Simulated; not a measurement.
# LiPt: what symmetry allows forces and stress to be

```yaml
crystal:
  lattice:
    - [2.66891, 0.00000, 0.00000]
    - [-1.33446, 2.29741, -0.00206]
    - [0.00000, -0.00368, 4.18539]
  atoms:
    - { symbol: Li, position: [0.99783, 0.99566, 0.49333] }
    - { symbol: Pt, position: [0.66884, 0.33768, 0.00667] }
```

The calculation used an electronic-structure code, DFT PBE, scalar-relativistic, plane waves, PAW.

Plane waves to 420 eV, a k mesh through Γ of 16×16×10 on the computed 2-atom cell and Gaussian smearing (0.10 eV); no spin polarisation.

This distorted cell has space group Cm, with 2 operations.

Task: Without a calculation: in which directions can each atom feel a force?

Result: A force must be left unchanged by every operation that keeps its atom in place, so it lies in the space that those operations leave fixed. Atoms that the group maps onto each other feel forces of one size.
| atom | site symmetry | operations at the site | equivalent to atom | allowed force (Cartesian) |
| --- | --- | --- | --- | --- |
| Li1 | m | 2 | 1 | in the plane normal to (1.00, 0.00, 0.00) |
| Pt2 | m | 2 | 2 | in the plane normal to (1.00, 0.00, 0.00) |

That leaves 4 independent force components of 6, tied by 2 conditions that the forces sum to zero, so 2 remain. A relaxation in this cell that keeps the symmetry moves the atoms in these directions alone.

Task: And the stress tensor?

Result: It must be invariant under the point group, which leaves 4 independent components: xz, xy vanish.

Task: Do the computed values obey this?

Result: Yes. Forces (eV/Å):
```
Li1  0.000  0.036  0.301
Pt2  0.000 -0.036 -0.301
```

Stress (GPa, compression positive, xx yy zz yz xz xy): 18.10 20.23 5.60 0.11 0.00 0.00. The program imposes the same operations on density, forces and stress, so this confirms the analysis and is no independent test of the calculation.

Spin–orbit coupling is left out, which can shift energies with elements as heavy as these.

The PBE single point behind this (2 atoms in its input) took 24 s of wall time on one thread (processor not recorded). The command was `dft run input.yaml --threads 1 --pin off --max-ram 1331MiB --backend cpu --events-out ev --progress --plain --runs-dir out`. The program was a development build.
